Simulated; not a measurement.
Structures of AlPd: which is lowest?

Plane-wave DFT with scalar-relativistic PAW potentials, cutoff 500 eV, Γ-centred meshes chosen by cell and gap, Gaussian smearing with energies taken to zero width. Every cell was relaxed (cell and atoms) in a run of its own, within the symmetry of its start. Functional: r2SCAN.

Relaxed structures (starts from databases or built by putting these elements on another compound's sites):
A. R-3m, 2 atoms in the computed cell, a = 2.891 Å, c = 12.128 Å; sites (symmetry × multiplicity) Al -3m × 3, Pd -3m × 3; start: built
B. Pm-3m, 2 atoms in the computed cell, a = 3.052 Å; sites (symmetry × multiplicity) Al m-3m × 1, Pd m-3m × 1; start: built

Q: Rank them by energy. Could pressure change the order?

A:
| structure | group | E − E(lowest) (meV/atom) | V (Å³/atom) | gap on mesh (eV) |
| --- | --- | --- | --- | --- |
| B | Pm-3m | 0.0 | 14.21 | 0.00 |
| A | R-3m | 168 | 14.63 | 0.00 |

B is lowest, 168 meV/atom under A. The lowest is also the densest of these, so pressure wouldn't bring one of the others in at first order. Other structures may lie lower than all of these, and vibrations aren't counted.

Of two timed runs behind this (r2SCAN cell relaxation; inputs of 2 atoms), the shorter took 33 s of wall time and the longer 3.8 min, on one thread of Intel Xeon Platinum 8488C (Sapphire Rapids) or virtual AMD Turin (Zen 5). The hosts were shared, and the program was a development build.
